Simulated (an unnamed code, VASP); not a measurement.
## MgSe: VASP beside the unnamed code

```
Mg Se
1.0
     0.00000    2.96893    2.96893
     2.96893    0.00000    2.96893
     2.96893    2.96893    0.00000
Mg Se
1 1
Direct
  0.00000 0.00000 0.00000
  0.25000 0.25000 0.25000
```

The cell comes from a database or a generator and needn't be the stable form of this composition.

Alike in both runs: task relaxation of cell and atoms; functional LDA; k mesh 8 × 8 × 8; occupations gaussian, width 0.02 eV; no spin polarisation.

```csv
,VASP,unnamed code
version,VASP 6.6.1,unnamed code
potentials or method,"VASP PAW LDA potentials, release 64 (Mg, Se)","scalar-relativistic, plane waves, PAW"
plane-wave cutoff (eV),600,420
valence electrons in the cell,8,26
```

|  | VASP | unnamed code | unnamed code less VASP |
| --- | --- | --- | --- |
| gap on the k mesh at the Fermi level, each at its own relaxed structure (eV) | 2.58 | 2.55 | -0.031 |
| relaxed volume (Å³/atom) | 25.23 | 25.30 | +0.070 |
| relaxed cell length with the largest relative difference (Å) | 4.148 | 4.152 | +0.0038 |
| energy change over the relaxation (meV/atom) | -5 | -4 | +0.8 |

The two sets of potentials don't hold the same shells in valence.

As with any semilocal functional, this LDA gap is likely too small.

Run times:

|  | VASP | unnamed code |
| --- | --- | --- |
| wall time | not given | 11 s |
| run on | 1 core | 1 thread |
| processor | Intel Xeon Platinum 8559C (Emerald Rapids) | Arm Neoverse V1 |
| launch command | `mpirun -np 1 vasp_std > vasp.out` | `dft run input.yaml --threads 1 --pin off --max-ram 2560MiB --backend cpu --events-out ev --progress --plain --runs-dir out` |

Each run was timed once on a host shared with other jobs, which can slow it. The unnamed code's time covers its whole relaxation, of 4 steps. The unnamed code was a development build. These times show the scale of the cost.
